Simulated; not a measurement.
## YRh: strain energy, fitted

YRh, Pm-3m, a = 3.417 Å. The structure is a COD entry; whether it is the stable form wasn't checked. The program: r2SCAN, PAW, 500 eV, Γ-centred 12×12×12 mesh on 2 atoms, Gaussian smearing 0.10 eV; no spin polarisation. Series: strain along c alone, the other axes held, atoms fixed by symmetry; x is the strain in per cent. y is the free energy over the unstrained cell, V0 = 19.941 Å³/atom.

| x (%) | y (meV/atom) |
| --- | --- |
| -6.0 | 39.15 |
| -4.0 | ? |
| -2.0 | 3.22 |
| 0.0 | 0.00 |
| 2.0 | 2.64 |
| 4.0 | 11.55 |
| 6.0 | 28.12 |

Task: Fit y = c2 x² + c3 x³ to the other rows, turn c2 into a modulus, and predict the missing energy.

Result: Least squares on the rows shown. y = 0.92263 x² − 0.026582 x³. In eV per unit strain² c2 is 9.226; this is C33 with relaxed ions (E = ½ C33 V0 ε²): 2 × 9.226 × 160.2 / (19.941) = 148 GPa. With a term in x⁴ added, the coefficient of x² becomes 0.7286, 21 % less, which shows how far this figure hangs on the form. At x = -4.0 the fit asked for gives 16.46 meV/atom. The run gave 15.69 meV/atom, so the fit is 0.77 meV/atom too high, within the rms miss on the fitted rows (0.88 meV/atom).

Time and hardware: 7 of the runs behind this (r2SCAN single point; inputs of 2 atoms) needed 8.6 to 18 s of wall time each (median 16 s), on one thread (processor not recorded). The program was a development build.
